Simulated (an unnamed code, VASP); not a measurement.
## Cross-check of Si53PtN72 (Pt_Si) between VASP and the unnamed code

Wanted: the spread between two codes on one cell, functional and k mesh. The cell is taken from a series of runs on this material, whose earlier steps may have relaxed, scaled, displaced or heated it; both programs get it as it stands.

Calculated with the unnamed code; plane waves, with VASP 6.6.1 beside it; PBEsol.

### Step 1. The structure

The cell holds 126 atoms: 53 Si, 72 N and 1 Pt. Its edges and angles: a = 13.206 Å, b = 13.206 Å, c = 8.731 Å, α = 90.0°, β = 90.0°, γ = 120.0°. It derives from Si3N4 (Si3N4 (P6_3/m)). Nearest the centre at fractional (0.353, 0.473, 0.583): Pt126 at 0.21 Å, N84 at 1.82 Å, N88 at 1.93 Å, N79 at 2.01 Å, N112 at 2.02 Å, Si2 at 2.92 Å, N100 at 2.94 Å, Si37 at 2.96 Å.

### Step 2. VASP: single point, PBEsol, pair 1

A single point takes one fixed geometry, so differences don't come from the geometry; what else differs is listed under the comparison.

Lines of VASP's logs that name or quote its potential files are left out.

The input, INCAR:

```
SYSTEM = Si53PtN72
PREC = Accurate
ENCUT = 520
EDIFF = 1E-06
NELM = 120
ISMEAR = -1
SIGMA = 0.01
LREAL = Auto
ALGO = Normal
GGA = PS
NBANDS = 384
LASPH = .TRUE.
LORBIT = 11
LWAVE = .FALSE.
LCHARG = .FALSE.
ISIF = 2
ISYM = 0
GGA_COMPAT = .FALSE.
KPAR = 4
```

The input, POSCAR:

```
Si53PtN72
1.0
   11.4366858822      6.6029736727      0.0000000000
  -11.4366858822      6.6029736727      0.0000000000
    0.0000000000      0.0000000000      8.7307673276
Si N Pt
53 72 1
Direct
    0.0189513512      0.8050097761      0.2494412080
    0.3523196917      0.4738355962      0.2486213468
[... 7 atom lines left out ...]
    0.1921084000      0.2112966497      0.2493066864
[... 3 atom lines left out ...]
    0.4544758819      0.3136588963      0.2480212911
[... 7 atom lines left out ...]
    0.5533684006      0.6937260953      0.4162082056
[... 1 atom line left out ...]
    0.1383186269      0.4523398686      0.4171727155
[... 2 atom lines left out ...]
    0.1819848100      0.1993989093      0.5799738570
    0.5268009827      0.8816568912      0.5840760011
[... 1 atom line left out ...]
    0.1191798413      0.6455405053      0.5849216861
    0.4559481058      0.3073394133      0.5793607632
[... 2 atom lines left out ...]
    0.6454034789      0.5285591689      0.4156244309
    0.9775097846      0.1923723999      0.4152960747
[... 1 atom line left out ...]
    0.3510608232      0.4760023002      0.9219694225
[... 2 atom lines left out ...]
    0.5563416130      0.6994696228      0.7543037591
[... 1 atom line left out ...]
    0.1359773392      0.4513271472      0.7554221893
[... 2 atom lines left out ...]
    0.1927036295      0.2124152588      0.9144414792
[... 3 atom lines left out ...]
    0.4539149118      0.3144130044      0.9147496643
[... 2 atom lines left out ...]
    0.6460307072      0.5285110054      0.7509894955
    0.9784202518      0.1923878699      0.7498569431
[... 1 atom line left out ...]
    0.3332035819      0.3332329603      0.2498002345
[... 4 atom lines left out ...]
    0.2123346054      0.4547197452      0.2519996448
[... 3 atom lines left out ...]
    0.4228071675      0.5491251331      0.0851237820
[... 5 atom lines left out ...]
    0.5476762397      0.7622397008      0.2500707974
[... 5 atom lines left out ...]
    0.5748908912      0.4542815068      0.2496264009
[... 2 atom lines left out ...]
    0.3260619072      0.3097962282      0.5635803904
[... 1 atom line left out ...]
    0.9983712179      0.3327291517      0.4163525671
[... 1 atom line left out ...]
    0.6699843317      0.6694324412      0.4185144808
    0.2036897083      0.4459993167      0.5876619687
[... 3 atom lines left out ...]
    0.4326213098      0.5563958835      0.4000763705
[... 1 atom line left out ...]
    0.1228820381      0.5754567059      0.4181795679
    0.4627608431      0.2428926410      0.4119844430
[... 1 atom line left out ...]
    0.2031632478      0.0810911210      0.5830314861
    0.5481753522      0.7619223006      0.5836393273
[... 1 atom line left out ...]
    0.1149106316      0.2050933044      0.4136238219
[... 3 atom lines left out ...]
    0.5661024718      0.4554950731      0.5840306706
[... 2 atom lines left out ...]
    0.3335647829      0.3356274659      0.9100466737
[... 1 atom line left out ...]
    0.9969351830      0.3316891985      0.7529790840
[... 1 atom line left out ...]
    0.6689589603      0.6690343097      0.7496583517
    0.2104377287      0.4540507549      0.9202046249
[... 3 atom lines left out ...]
    0.4278678484      0.5691387635      0.7738944943
[... 1 atom line left out ...]
    0.1220603081      0.5752075233      0.7520032294
    0.4585847489      0.2426817910      0.7492763138
[... 2 atom lines left out ...]
    0.5522214348      0.7665346750      0.9223072304
[... 1 atom line left out ...]
    0.1173248066      0.2069879806      0.7484845939
[... 3 atom lines left out ...]
    0.5744851264      0.4547949621      0.9161864041
[... 1 atom line left out ...]
    0.3618707615      0.4673944433      0.5977286933
```

The input, KPOINTS:

```
Points of the shifted mesh
8
Reciprocal
 0.2500000000  0.2500000000  0.2500000000 1
 0.2500000000  0.2500000000  0.7500000000 1
 0.2500000000  0.7500000000  0.2500000000 1
 0.2500000000  0.7500000000  0.7500000000 1
 0.7500000000  0.2500000000  0.2500000000 1
 0.7500000000  0.2500000000  0.7500000000 1
 0.7500000000  0.7500000000  0.2500000000 1
 0.7500000000  0.7500000000  0.7500000000 1
```

PAW data sets: Si, N and Pt (PBE family, release 64).

On the command line:

```console
$ mpirun -np 16 vasp_std
```

Numbers of over 12 decimals in the logs are rounded to 6 here.

The program printed:

```text
[banner, memory and clock lines left out]
running   16 mpi-ranks, on    1 nodes
[...]
|                                                                             |
|           W    W    AA    RRRRR   N    N  II  N    N   GGGG   !!!           |
|           W    W   A  A   R    R  NN   N  II  NN   N  G    G  !!!           |
|           W    W  A    A  R    R  N N  N  II  N N  N  G       !!!           |
|           W WW W  AAAAAA  RRRRR   N  N N  II  N  N N  G  GGG   !            |
|           WW  WW  A    A  R   R   N   NN  II  N   NN  G    G                |
|           W    W  A    A  R    R  N    N  II  N    N   GGGG   !!!           |
|                                                                             |
|     For optimal performance we recommend to set                             |
|       NCORE = 2 up to number-of-cores-per-socket                            |
|     NCORE specifies how many cores store one orbital (NPAR=cpu/NCORE).      |
|     This setting can greatly improve the performance of VASP for DFT.       |
[...]
|                                                                             |
|     You enforced a specific xc type in the INCAR file but a different       |
|     [... a line on the potential file left out ...]
|     I HOPE YOU KNOW WHAT YOU ARE DOING!                                     |
|                                                                             |

 LDA part: xc-table for (Slater+PW92), standard interpolation
 POSCAR, INCAR and KPOINTS ok, starting setup
[...]
entering main loop
       N       E                     dE             d eps       ncg     rms          rms(c)
DAV:   1     0.278226537976E+04    0.27823E+04   -0.28838E+05  6176   0.141E+03
DAV:   2    -0.942818481751E+03   -0.37251E+04   -0.35758E+04  7488   0.303E+02
DAV:   3    -0.121554176439E+04   -0.27272E+03   -0.27043E+03  7456   0.839E+01
DAV:   4    -0.122182490759E+04   -0.62831E+01   -0.62550E+01  7704   0.130E+01
[...]
DAV:  31    -0.107565894043E+04    0.67892E-06   -0.25604E-05  3712   0.234E-03    0.626E-02
DAV:  32    -0.107565894068E+04   -0.24799E-06   -0.14235E-05  3520   0.146E-03    0.960E-02
DAV:  33    -0.107565894038E+04    0.29572E-06   -0.68795E-06  3520   0.102E-03
   1 F= -.10756589E+04 E0= -.10756537E+04  d E =-.104950E-01
```

Parts of OUTCAR (step 2):

```text
  FREE ENERGIE OF THE ION-ELECTRON SYSTEM (eV)
  ---------------------------------------------------
  free  energy   TOTEN  =     -1075.6589403824 eV

  energy  without entropy=    -1075.6484453794  energy(sigma->0) =    -1075.65369288
```

The run ends at a pressure of 1.86 GPa, with forces up to 1.3 eV/Å.

### Step 3. The unnamed code: single point, PBEsol, pair 1

The unnamed code runs on its PAW soft_1 files.

The same cell, functional, mesh and smearing now go to the unnamed code.

The input, input.yaml:

```yaml
crystal:
  checkpoint: "../qp1_M3.relax.run"
  host: checkpoint
basis:
  ecutwfc: 420
  xc_grid: 2
hamiltonian:
  xc: pbesol
  pseudopotentials: { kind: paw, paw: { folder: soft_1 }, xc_functional: pbe }
kpoints:
  mp_grid: { grid: [2, 2, 2], shift: [0.5, 0.5, 0.5] }
scf:
  occupations: { method: fermi_dirac, width: 0.01 }
  max_iter: 80
output:
  forces: true
  eigenvalues: true
  charged_corrections: { defect_position: [0.352834, 0.473222, 0.583333] }
checkpoint:
  read: "../qp1_M3.relax.run"
  write: "../qp1_M3.point_neutral.run"
  compress: false
  write_wavefunctions: false
  write_every: 100000
```

On the command line:

```console
$ dft run input.yaml --threads 4 --pin off --max-ram 15073MiB --backend cpu --events-out ev --progress --plain --runs-dir out
```

The program printed:

```text
Warning: checkpoint.read: spin treatment differs: saved collinear, current unpolarized; the saved charge density seeds this run and the saved magnetisation is not carried: this deck is unpolarised; the saved density holds an absolute magnetisation of 3.1e0 μB; saved orbitals and DFT+U occupations are not carried; the saved PAW projector densities are carried summed over spin
checkpoint.read: the saved state was converged at a total charge of 1 e, and this run's is 0 e: a saved density that it takes is scaled to its electron count
crystal.checkpoint: the structure is that of <dir>, a `relax` run, at its step 14: its result, under pbesol at a charge of 1 e; 126 atoms read, 0 with a starting moment; this deck's charge is 0 e; crystal.structure_sha256 for this input is
Engine: dft, aarch64-unknown-linux-gnu
Pseudopotentials: kind: paw
Pseudopotential: Si, paw, valence charge 4, recommended cutoff 420 eV (normal), soft_1/Si.paw
Pseudopotential: N, paw, valence charge 5, recommended cutoff 420 eV (normal), soft_1/N.paw
Pseudopotential: Pt, paw, valence charge 18, recommended cutoff 420 eV (normal), soft_1/Pt.paw
Functional definition: PBEsol
  exchange = pbesol_x
  correlation = pbesol_c
Crystal: 126 atoms, lattice volume = 1318.628 Å³
Basis set: ecut = 420 eV, 25805 PW (Γ), exchange–correlation on 180×180×120 points (8 copies of the dense FFT grid, shifted against one another)
Bands: 421, of which v1, the nominal top of the filled ones, is band 295 counted from 1 (294 counted from 0)
Symmetry: 1 space group operations
Space group: P1 (ITA 1), of the structure as read, at distance tolerance 1.1e-4 Å
k-points: 4 of 8 (time reversal used)
Non-local potential: Si, projectors of the file, l = 0: 2, l = 1: 2, l = 2: 1
Non-local potential: N, projectors of the file, l = 0: 2, l = 1: 2, l = 2: 1
Non-local potential: Pt, projectors of the file, l = 0: 3, l = 1: 2, l = 2: 2, l = 3: 1
PAW form: soft (Blöchl's): semilocal exchange-correlation on the pseudo side does not see the compensation charge
PAW frozen core: Si, regenerated for the run's functional, and the local potential with it (the file was generated under x = pbe(κ = 0.804, μ = 0.219515), c = pbe(β = 0.066725))
PAW frozen core: N, regenerated for the run's functional, and the local potential with it (the file was generated under x = pbe(κ = 0.804, μ = 0.219515), c = pbe(β = 0.066725))
PAW frozen core: Pt, regenerated for the run's functional, and the local potential with it (the file was generated under x = pbe(κ = 0.804, μ = 0.219515), c = pbe(β = 0.066725))
PAW one-centre angular grid: Si, 110 points (default); XC on 64 Gauss nodes
PAW one-centre angular grid: N, 110 points (default); XC on 64 Gauss nodes
PAW one-centre angular grid: Pt, 590 points (default); XC on 64 Gauss nodes
Initial density: read from a saved state, or passed on in memory by an earlier SCF of this step, an earlier step, the calling program or the single point that the run made first
Initial wavefunctions: pseudopotential atomic-orbital guess
Functional: x = pbesol(κ = 0.804, μ = 0.123457), c = pbesol(β = 0.046)
iter 1 solved again at ethr=1.93e-4 eV; its pass at ethr=3.10e-3 eV (dr2=1.14e0 eV) is discarded
SCF iter   1: F=—  HF=-72719.514361 eV  |F-HF|=—  |Δ(HF+E_count)|=         —  Δρ=9.63e-3  dr2=1.14e0  ethr=1.93e-4  ⟨swp⟩=5.2  Hψ=11401  notcnv=0
preconditioner: auto → Resta (q_TF=auto, 2.386 Å⁻¹)  ε∞=4.1  [insulator: Δε(μ)=0.156 eV  Ē_g=14.057 eV  σ=0.010 eV  W_gap=1.00  n_scr=282 (ndim 8)  ℏωp=24.7 eV  f_vac=0.036  D(μ)=0.14/eV (n_scr^D=0)  ε∞_Penn≈4.1]
SCF iter   2: F=—  HF=-72719.349702 eV  |F-HF|=—  |Δ(HF+E_count)|=   1.65e-1  Δρ=1.21e-2  dr2=1.59e0  ethr=1.93e-4  ⟨swp⟩=4.8  Hψ=3894  notcnv=0
preconditioner: auto → LDOS  [insulator: Δε(μ)=0.088 eV  Ē_g=14.063 eV  σ=0.010 eV  W_gap=0.98  n_scr=282 (ndim 8)  ℏωp=24.7 eV  f_vac=0.036  D(μ)=4.10/eV (n_scr^D=8)  ε∞_Penn≈4.1  β→1.0]
SCF iter   3: F=—  HF=-72719.267364 eV  |F-HF|=—  |Δ(HF+E_count)|=   8.23e-2  Δρ=6.82e-3  dr2=3.70e-1  ethr=1.93e-4  ⟨swp⟩=2.0  Hψ=1944  notcnv=0  defer=274
SCF iter   4: F=—  HF=-72719.228127 eV  |F-HF|=—  |Δ(HF+E_count)|=   3.92e-2  Δρ=2.76e-3  dr2=5.00e-2  ethr=6.27e-5  ⟨swp⟩=3.0  Hψ=1250  notcnv=0  defer=161
automatic band count: iteration 4 solves 342 bands in place of 421: the levels show a gap, and the empty bands left out lie too high to hold charge; the band table lists the bands solved (type scf.n_extra_bands for more)
SCF iter   5: F=—  HF=-72719.227332 eV  |F-HF|=—  |Δ(HF+E_count)|=   7.95e-4  Δρ=3.25e-3  dr2=8.27e-2  ethr=8.48e-6  ⟨swp⟩=3.8  Hψ=2433  notcnv=0  defer=162
SCF iter   6: F=—  HF=-72719.223786 eV  |F-HF|=—  |Δ(HF+E_count)|=   3.55e-3  Δρ=1.99e-3  dr2=3.85e-2  ethr=8.48e-6  ⟨swp⟩=2.0  Hψ=1210  notcnv=0  defer=162
[...]
k-point 2: bands = [... 291 lower, 8.1144, 8.1759, 8.5985, 9.4836, 9.5350, 10.2313, 12.8202, 12.9145, ... 43 higher]
  k-point 3: bands = [... 291 lower, 8.0993, 8.1701, 8.6009, 9.4833, 9.5349, 10.2323, 12.8174, 12.9095, ... 43 higher]
```

Elapsed: 5 min, on 4 threads of Arm Neoverse V1, shared host; peak memory 8.6 GiB.

Reading the cycles: dr2 is the Hartree energy of the density residual (eV), the measure of convergence; HF is the Harris–Foulkes estimate of the energy, which meets the free energy F at convergence.

### Step 4. Comparison

Known differences besides the potentials themselves: the data sets hold 590 valence electrons in the unnamed code (on its PAW soft_1 files) and 582 in VASP; the cutoff is 420 eV in the unnamed code and 520 eV in VASP (PREC = Accurate, projectors in real space); the unnamed code makes its cores anew for this functional, VASP keeps those of its PBE data sets. Total energies have different zeros and are not compared.

Compared:

```csv
quantity,unnamed code,VASP,difference
gap on the k mesh (eV),0.048,0.048,0.000
```

Forces on 8 of the 126 atoms, those with the largest forces and the largest differences (eV/Å; atoms numbered as in POSCAR):

```
 atom         unnamed x, y, z            VASP x, y, z
 Si22  -0.104, -0.963, -0.055  -0.107, -0.952, -0.043
 Si24     0.626, 0.145, 0.486     0.629, 0.150, 0.484
 Si27    0.041, 0.822, -0.140    0.041, 0.834, -0.145
 Si37   -0.141, 0.554, -0.661   -0.146, 0.549, -0.670
 Si40   -0.015, -1.137, 0.167   -0.016, -1.146, 0.164
  N79   -0.035, -0.645, 0.031    0.022, -0.705, 0.006
 N112    -0.306, 0.834, 0.589    -0.319, 0.855, 0.618
Pt126   1.208, -0.157, -0.534   1.214, -0.077, -0.549
```

The forces differ by 7.5 meV/Å r.m.s., which is 3.6 % of the r.m.s. force of 0.209 eV/Å (both taken over all components). A gap on the mesh is an upper bound, since the band edges may lie between its points; neither run holds spin-orbit coupling, which can move the band edges of a compound of Pt. VASP's last cycles still show a density residual of 1e-02, so its state may not be settled.

[end of part 1 of 2]

[Lines on the potential files, build, host, timing and source positions are cut from VASP's logs without a mark.]

[Logs are printed without paths, hosts, clocks, repeated set-up lines and the standing remarks that a program may print on its own settings, such as how far it seeks lower states.]

[Hosts, paths, dates, database ids (printed as entryN), source tags and the programs' standing remarks are cut or masked in the printed files.]

[VASP runs that did not converge can be left out without a line of their own.]
